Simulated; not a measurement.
## NbP₂: a faulty run and its cure

Intended: NbP₂, PBE, plane waves and PAW. The input:

```yaml
crystal:
  lattice:
    - [4.4440017392, -1.6518649596, 0.0]
    - [4.4440017392, 1.6518649596, 0.0]
    - [-3.6822424675, 0.0, 6.6228937678]
  atoms:
    - { symbol: Nb, position: [0.84014981, 0.84014981, 0.79883344], spin: 2.0 }
    - { symbol: Nb, position: [0.15985019, 0.15985019, 0.20116656] }
    - { symbol: P, position: [0.59729157, 0.59729157, 0.90151873] }
    - { symbol: P, position: [0.40270843, 0.40270843, 0.09848127] }
    - { symbol: P, position: [0.13267672, 0.13267672, 0.52639047] }
    - { symbol: P, position: [0.86732328, 0.86732328, 0.47360953] }
basis:
  ecutwfc: 420
kpoints:
  mp_grid: { grid: [12, 12, 6] }
hamiltonian:
  xc: pbe
scf:
  occupations: { method: gaussian, width: 0.1 }
output:
  forces: true
  stress: true
  eigenvalues: true
  populations: true
magnetization:
  spin_polarized: false
```

Command:

```bash
dft run input.yaml --threads 1 --pin off --max-ram 2560MiB --backend cpu --events-out ev --progress --plain --runs-dir out
```

The program printed:

```text
Error: inconsistent input (magnetization.spin_polarized): false but per-atom `spin:`, `per_species`, `initial_magnetization`, `magnetic_field`, or `spin_locking` is set
```

Task: What is the cause?
A. Starting moments without spin polarisation
B. A smearing wider than the gap allows
C. A cutoff far under the potentials' need
D. No spin polarisation on a magnet
E. Lattice vectors converted from bohr twice

Result: A. Moments need two spin channels. The cure is the moments removed, as this run is meant to be without spin (a magnetic crystal would need spin polarisation switched on instead).

Mended input, as a difference:

```diff
 crystal:
   atoms:
-    - { symbol: Nb, position: [0.84014981, 0.84014981, 0.79883344], spin: 2.0 }
+    - { symbol: Nb, position: [0.84014981, 0.84014981, 0.79883344] }
-magnetization:
-  spin_polarized: false
```

With the mended input the run converges and gives a pressure of -0.72 GPa, a largest force of 0.225 eV/Å.

Time of the mended run: 14 s on 1 thread of AMD EPYC 9R45 (Zen 5), with other jobs on the host, peak memory 0.74 GiB.